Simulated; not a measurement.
The cell comes from COD entry 1527436, which wasn't checked; take it as a given geometry. The listed cell was then made from it by scaling, straining or moving an atom.

An input for VRu: DFT, LDA, all-electron LAPW, scalar-relativistic.

```yaml
crystal:
  lattice:
    - [2.919995096, 0.0, 0.0]
    - [0.0, 2.919995096, 0.0]
    - [0.0, 0.0, 3.0482381239]
  atoms:
    - { symbol: V, position: [0.5, 0.5, 0.5], spin: 1.5 }
    - { symbol: Ru, position: [0.0, 0.0, 0.0] }
magnetization:
  spin_polarized: true
kpoints:
  mp_grid: { grid: [14, 14, 13] }
scf:
  occupations: { method: fermi_dirac, width: 0.05 }
hamiltonian:
  xc: lda
  pseudopotentials: { kind: all_electron, lapw: { basis_error: 0.00025 } }
output:
  forces: true
  stress: true
  eigenvalues: true
```

Set-up and iterations as logged by the program (the results part is left out, to be predicted):

```
LAPW: plane waves up to 9.288 Å⁻¹, error target 2.5e-4 eV per atom; small_component_spin mean_spin; V in spheres of 1.255 Å, 13 of its electrons in bands, Dirac shells []; Ru in spheres of 1.312 Å, 32 of its electrons in bands, Dirac shells []
Engine: dft
Pseudopotentials: kind: all_electron
Pseudopotential: V, LAPW, valence charge 13, Koelling and Harmon's equation, gaussian nucleus
Pseudopotential: Ru, LAPW, valence charge 32, Koelling and Harmon's equation, gaussian nucleus
Functional definition: SPW92
  exchange = slater_x
  correlation = pw_c
Crystal: 2 atoms, lattice volume = 25.990 Å³
Basis set: ecut = 328.664429110915 eV, 357 PW (Γ), exchange–correlation at level 2
Bands: 28, of which v1, the nominal top of the filled ones, is band 23 counted from 1 (22 counted from 0)
Symmetry: 16 space group operations
Space group: P4/mmm (ITA 123), of the structure as read, at distance tolerance 3.0e-5 Å
Magnetic group: BNS 123.339 (UNI 999), of the structure as read, at distance tolerance 3.0e-5 Å
k-points: 252 of 2548
Non-local potential: V, projectors of the file, none
Non-local potential: Ru, projectors of the file, none
Initial density: superposition of atomic densities (chi_scale 0.1, normalization cell)
Starting moments: Σ|m| = 1.5 μB on 1 of 2 sites
Initial wavefunctions: plane waves of lowest kinetic energy (no species holds an atomic orbital)
Functional: x = slater, c = lda
iter 1 solved again at ethr=5.49e-3 eV; its pass at ethr=1.00e-1 eV (dr2=2.47e0 eV) is discarded
SCF iter   1: F=—  HF=-148957.374614 eV  |F-HF|=—  |Δ(HF+E_count)|=         —  Δρ=6.34e-2 (↑4.37e-2 ↓6.34e-2)  dr2=2.47e0  dr2_m=2.70e-1  β_m=0.30  ethr=5.49e-3  ⟨swp⟩=2.0  Hψ=90383  notcnv=0
Mixer restart at iter 1: flushing history
iter 2 solved again at ethr=1.93e-4 eV; its pass at ethr=5.49e-3 eV (dr2=8.70e-2 eV) is discarded
SCF iter   2: F=—  HF=-148955.496532 eV  |F-HF|=—  |Δ(HF+E_count)|=    1.88e0  Δρ=2.89e-2 (↑2.89e-2 ↓1.73e-2)  dr2=8.71e-2  dr2_m=1.05e-1  β_m=0.33  ethr=1.93e-4  ⟨swp⟩=2.0  Hψ=69659  notcnv=0
SCF iter   3: F=—  HF=-148955.584758 eV  |F-HF|=—  |Δ(HF+E_count)|=   8.82e-2  Δρ=1.77e-2 (↑1.65e-2 ↓1.77e-2)  dr2=7.14e-2  dr2_m=5.23e-2  β_m=0.49  ethr=1.93e-4  ⟨swp⟩=2.5  Hψ=44737  notcnv=0
SCF iter   4: F=—  HF=-148955.575599 eV  |F-HF|=—  |Δ(HF+E_count)|=         —  Δρ=9.51e-3 (↑9.51e-3 ↓6.54e-3)  dr2=8.45e-3  dr2_m=1.34e-2  β_m=0.58  ethr=1.59e-4  ⟨swp⟩=2.0  Hψ=39806  notcnv=0
the basis was enlarged: its passes take 1.2 MiB over the memory plan, 2 of 2 planned eigensolver slots
SCF iter   5: F=—  HF=-148955.577180 eV  |F-HF|=—  |Δ(HF+E_count)|=   1.58e-3  Δρ=2.34e-3 (↑2.34e-3 ↓1.84e-3)  dr2=5.93e-4  dr2_m=8.00e-4  β_m=0.78  ethr=1.88e-5  ⟨swp⟩=2.5  Hψ=43626  notcnv=0
SCF iter   6: F=—  HF=-148955.577160 eV  |F-HF|=—  |Δ(HF+E_count)|=   1.98e-5  Δρ=1.67e-3 (↑1.67e-3 ↓1.09e-3)  dr2=2.48e-3  dr2_m=6.43e-5  β_m=0.89  ethr=1.32e-6  ⟨swp⟩=3.0  Hψ=44272  notcnv=0
SCF iter   7: F=—  HF=-148955.577897 eV  |F-HF|=—  |Δ(HF+E_count)|=   7.37e-4  Δρ=3.27e-4 (↑3.06e-4 ↓3.27e-4)  dr2=1.47e-4  dr2_m=1.61e-7  β_m=0.93  ethr=1.32e-6  ⟨swp⟩=2.7  Hψ=42689  notcnv=0
SCF iter   8: F=—  HF=-148955.577925 eV  |F-HF|=—  |Δ(HF+E_count)|=   2.80e-5  Δρ=6.70e-5 (↑3.99e-5 ↓6.70e-5)  dr2=2.80e-6  dr2_m=2.12e-7  β_m=0.97  ethr=3.26e-7  ⟨swp⟩=2.0  Hψ=42047  notcnv=0
SCF iter   9: F=—  HF=-148955.577925 eV  |F-HF|=—  |Δ(HF+E_count)|=   3.77e-7  Δρ=2.21e-5 (↑1.37e-5 ↓2.21e-5)  dr2=4.05e-7  dr2_m=1.37e-8  β_m=0.98  ethr=6.22e-9  ⟨swp⟩=2.0  Hψ=42049  notcnv=0
SCF iter  10: F=—  HF=-148955.577925 eV  |F-HF|=—  |Δ(HF+E_count)|=   4.65e-8  Δρ=5.61e-6 (↑4.38e-6 ↓5.61e-6)  dr2=2.12e-8  dr2_m=9.50e-10  β_m=0.95  ethr=8.99e-10  ⟨swp⟩=2.0  Hψ=42046  notcnv=0
SCF iter  11: F=—  HF=-148955.577925 eV  |F-HF|=—  |Δ(HF+E_count)|=   6.52e-9  Δρ=2.88e-6 (↑2.88e-6 ↓2.86e-6)  dr2=4.77e-9  dr2_m=8.86e-10  β_m=0.95  ethr=4.72e-11  ⟨swp⟩=2.0  Hψ=42049  notcnv=0
SCF iter  12: F=—  HF=-148955.577925 eV  |F-HF|=—  |Δ(HF+E_count)|=   1.31e-9  Δρ=1.27e-6 (↑9.62e-7 ↓1.27e-6)  dr2=5.35e-10  dr2_m=1.97e-10  β_m=0.85  ethr=1.06e-11  ⟨swp⟩=2.0  Hψ=42046  notcnv=0
SCF iter  13: F=—  HF=-148955.577925 eV  |F-HF|=—  |Δ(HF+E_count)|=  1.16e-10  Δρ=5.47e-7 (↑3.98e-7 ↓5.47e-7)  dr2=3.05e-10  dr2_m=2.95e-12  β_m=0.73  ethr=7.94e-12 (applied; sched 1.19e-12)  ⟨swp⟩=2.0  Hψ=42046  notcnv=0
SCF iter  14: F=-148955.577925 eV  HF=-148955.577925 eV  |F-HF|=2.04e-10  |Δ(HF+E_count)|=  1.75e-10  Δρ=3.09e-7 (↑2.49e-7 ↓3.09e-7)  dr2=1.27e-10  dr2_m=5.16e-13  ethr=7.94e-12 (applied; sched 1.00e-12)  ⟨swp⟩=2.0  Hψ=42046  notcnv=0
```

Q: What pressure will this run report?

A: -3.63 GPa (positive in compression).

Q: What moment will the cell end with?

A: 0.00 μB.

Cost: the run behind this (2 atoms in its input) needed 2 min on one thread (processor not recorded). The program was a development build.
